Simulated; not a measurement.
## NbPO5: field gradients at two levels of theory

Cell: a computed structure from the Materials Project (it need not be an observed phase).

```cif
data_NbPO5
_symmetry_space_group_name_H-M 'Pnma'
_symmetry_Int_Tables_number 62
_cell_length_a 11.3896
_cell_length_b 5.4027
_cell_length_c 6.7639
_cell_angle_alpha 90.000
_cell_angle_beta 90.000
_cell_angle_gamma 90.000
loop_
_atom_site_label
_atom_site_type_symbol
_atom_site_symmetry_multiplicity
_atom_site_Wyckoff_symbol
_atom_site_fract_x
_atom_site_fract_y
_atom_site_fract_z
Nb Nb 4 c 0.9368 0.2500 0.1694
P P 4 c 0.6538 0.2500 0.9727
O9 O 4 c 0.7838 0.2500 0.0300
O13 O 8 d 0.3718 0.5177 0.1456
O17 O 4 a 0.0000 0.0000 0.0000
O21 O 4 c 0.0816 0.2500 0.3368
```

One atom of each set is listed.

First run. All values are calculated (DFT, PBE, plane waves and PAW, scalar-relativistic, 420 eV cutoff, Γ-centred 2×4×3 k-points, Fermi–Dirac smearing 0.02 eV), not measured.

```
site  V_zz (10²¹ V/m²)     η
  Nb              3.00  0.27
   P             -0.71  0.99
  O9              9.57  0.04
 O13              9.65  0.02
 O17             -1.63  0.92
 O21              9.48  0.09
```

Second run. The same atoms and settings, except that the functional is r2SCAN and the cutoff is 500 eV.

Task: What does the second run give?

Result: 

```json
{"site": "Nb", "V_zz": "2.81", "η": "0.25", "change of V_zz": "-0.19"}
{"site": "P", "V_zz": "-0.75", "η": "0.98", "change of V_zz": "-0.04"}
{"site": "O9", "V_zz": "9.81", "η": "0.05", "change of V_zz": "+0.24"}
{"site": "O13", "V_zz": "9.83", "η": "0.02", "change of V_zz": "+0.18"}
{"site": "O17", "V_zz": "1.87", "η": "0.94", "change of V_zz": "–"}
{"site": "O21", "V_zz": "9.68", "η": "0.10", "change of V_zz": "+0.20"}
```

The largest change of V_zz along a kept axis is on O9, from 9.57 to 9.81. In per cent, |V_zz| changes by -6 on Nb, +5 on P, +2 on O (all sites that start above 0.5, bar those whose gradient vanishes or changes sign or whose main axis turns by over 40°). On O17 the largest principal value lies along another axis in the second run, so the two V_zz can't be compared directly.

Without spin–orbit coupling (the program notes it for Nb) the gradients can shift by some per cent, and by up to a factor of two, as the program warns.
For the first run: The largest force is 1.1 eV/Å, so the atoms aren't at the calculated equilibrium and relaxing them would move these values.
For the second run: The largest force is 0.7 eV/Å, so the atoms aren't at the calculated equilibrium and relaxing them would move these values.

Cost: of two timed runs behind this (inputs of 28 atoms), the shorter took 76 s of wall time and the longer 1.9 min, on one thread of Intel Xeon Platinum 8488C (Sapphire Rapids). Launch command: `dft run input.yaml --threads 1 --pin off --max-ram 2560MiB --backend cpu --events-out ev --progress --plain --runs-dir out`. The hosts were shared, so the times are rough. The program was a development build.
